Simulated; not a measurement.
## Notes on ScCuO2

```
Cu Sc O
1.0
     3.23421    0.00000    0.00000
    -1.61716    2.80100    0.00000
     0.00000    0.00000   11.47188
Cu Sc O
2 2 4
Direct
  0.33330 0.66670 0.25000
  0.66660 0.33330 0.75000
  0.00000 0.00000 0.00000
  0.00000 0.00000 0.50000
  0.33330 0.66670 0.08943
  0.66660 0.33330 0.58943
  0.33330 0.66670 0.41057
  0.66670 0.33340 0.91057
```

Level: PBE, with U_eff = 3.76 eV on Cu d (all-electron-ortho-atomic projectors), collinear spin; 420 eV; 8×8×2 Γ-centred mesh; fermi-dirac occupations (width 0.0357 eV); the program, fixed geometry.

The state carries no moments; the state need not be the lowest.

Q: Describe some of the short contacts.

A: Cu–O at 1.84 Å: least valence density 0.82 e/Å³ and ELF 0.23 there. Sc–O at 2.13 Å: least valence density 0.47 e/Å³ and ELF 0.16 there. Both are smooth PAW fields, read partly inside the augmentation spheres.

Q: How is the charge shared?

A: Bader charges in e: Sc +2.03, Cu +0.53, O -1.28. In the mean Sc gives up most and O takes most.

Q: Which atom feels the largest force, and which way?

A: The largest is on O5 (and as large on other atoms): 0.32 eV/Å, components (0.00, 0.00, -0.32). It makes 180° with the line to a nearest neighbour, Cu1 at 1.84 Å, pointing away from it.

Q: What does the stress say?

A: The pressure is 1.0 GPa (compression positive), so with the atoms held at these fractions the cell would first expand. The principal stresses 0.2, 0.2, 2.7 GPa differ, so its shape would change too.

Q: Metal or insulator? Give the gap.

A: The gap is 2.94 eV, indirect or between spins (the least direct gap found is 2.98 eV).

Q: What is the character of the valence top and the conduction bottom?

A: Within 0.7 eV of the edges, the states project mainly on Cu d (54 %) and O p (33 %) below the gap and on Sc d (52 %) and Cu s (16 %) above it.

Origin: a database entry at a rescaled volume. Caveats: the input typed no starting moments.

Run time: the run behind this (8 atoms in its input) took 2.7 min (wall time) on one thread (processor not recorded). The program was a development build.
